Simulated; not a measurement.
## RhO2: pressure against volume

RhO2, P4_2/mnm, a = 4.528 Å, c = 3.108 Å. The structure is a COD entry; whether it is the stable form wasn't checked. The program: PBE, PAW, 420 eV, Γ-centred 8×8×12 mesh on 6 atoms, Gaussian smearing 0.10 eV; no spin polarisation. Shape and atoms are relaxed at each volume; pressure is positive in compression.

```
V (Å³/atom) P (GPa)
      9.348        ?
      9.666    27.60
      9.985    16.77
     10.304     7.67
     10.622     0.02
     10.941    -6.39
     11.260   -11.71
     11.685   -17.38
```

Task: Take V0 = 10.622 Å³/atom, count pressures from its P0 = 0.02 GPa, fit the third-order Birch–Murnaghan form to the other rows, and predict the missing pressure.

Result: With the Eulerian strain f = ½[(V0/V)^(2/3) − 1] and y = (P − P0)/[3f(1 + 2f)^(5/2)], the form is the line y = B0 + 1.5 B0 (B0′ − 4) f. Rows (f, y): 0.03245, 242.1; 0.02105, 239.3; 0.01024, 236.7; -0.00977, 229.8; -0.01907, 226.0; -0.03080, 220.8. Means f = 0.0006833, y = 232.45; Σ(Δf)² = 0.003006, ΣΔfΔy = 1.009; the slope is their ratio. y = 232.2 + 335.5 f GPa, so B0 = 232.2 GPa and B0′ = 4 + 2 × (335.5)/(3 × 232.2) = 4.96. At V = 9.348, f = 0.04445, y = 247.11 and P = 40.79 GPa. The run gave 40.45 GPa, so the fit is 0.34 GPa too high, a small miss on the scale of the series.

Cost: 8 runs of about 6.4 core-minutes in all, on Arm Neoverse V2 (shared hosts).